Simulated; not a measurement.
Runs of the program on CdO2. Symmetry: P-3m1, No. 164, trigonal system. The conventional cell has a = 3.476 Å, b = 3.476 Å, c = 4.148 Å, α = 90.00°, β = 90.00°, γ = 120.00°. Cd (site symmetry -3m) has 6 O at 2.25 Å as nearest neighbours. Around O (site symmetry 3m) lie 3 Cd at 2.25 Å. The cell comes from a database or a generator and needn't be the stable form of this composition.

```csv
task,level,spin,cell,k mesh,smearing,points for each segment of the path,gap on the mesh (eV),pressure (GPa),relaxed volume (Å³/atom),largest force (eV/Å)
single point,PBE,off,as given,9 × 9 × 7,gaussian 0.03 eV,-,none,-5.5,-,0.06
band structure,PBEsol,"SOC, no magnetisation",as given,7 × 7 × 5,fermi-dirac 0.05 eV,14,none,-10.6,-,0.32
band structure,RPBE,off,as given,9 × 9 × 7,fermi-dirac 0.05 eV,14,none,-1.5,-,0.02
relaxation of cell and atoms,PBEsol,off,relaxed,9 × 9 × 7,fermi-dirac 0.05 eV,-,none,0.0,(a),-
single point,PBE,off,as given,9 × 9 × 7,gaussian 0.029 eV,-,none,-5.5,-,0.06
band structure,PBEsol,off,as given,9 × 9 × 7,fermi-dirac 0.05 eV,14,none,-10.6,-,0.32
relaxation of cell and atoms,RPBE,off,relaxed,9 × 9 × 7,fermi-dirac 0.05 eV,-,none,0.0,(b),-
relaxation of cell and atoms,BLYP+D4,off,relaxed,9 × 9 × 7,fermi-dirac 0.05 eV,-,none,0.0,12.28,-
```

Alike in all rows: potentials or basis built-in PAW; cutoff (eV) 420.

Problem. Estimate the missing entries.

Solution. (a) 11.68; (b) 13.37.

Caveats: the PAW data sets come from PBE, with cores solved anew for the run's functional, which leaves a small shift of forces and pressure (some runs); the plane-wave basis is chosen anew once the cell has moved, so the energies of steps on either side of that aren't comparable (some runs); the volume moved by over 15 % (some runs); pairwise dispersion overbinds metals, which lowers pressure and volume (some runs).

A k mesh can miss the band edges, and rows without SOC leave out spin-orbit coupling on Cd.

A gap of «none» marks a metal or a gap under the smearing width.

Wall times with 3 atoms in the input: PBE single point (2 runs), 2.4 to 2.5 s each; PBEsol band structure, 3.8 s; RPBE band structure, 3.9 s; PBEsol cell relaxation, 17 s; BLYP+D4 cell relaxation, 21 s; RPBE cell relaxation, 24 s; PBEsol band structure with spin-orbit coupling, 34 s. They ran on 2 threads of Arm Neoverse V1. Launch command: `dft run input.yaml --threads 2 --pin off --max-ram 5632MiB --backend cpu --events-out ev --progress --plain --runs-dir out`. This isn't a like-for-like benchmark. The hosts were shared, so the times are rough. The program was a development build.
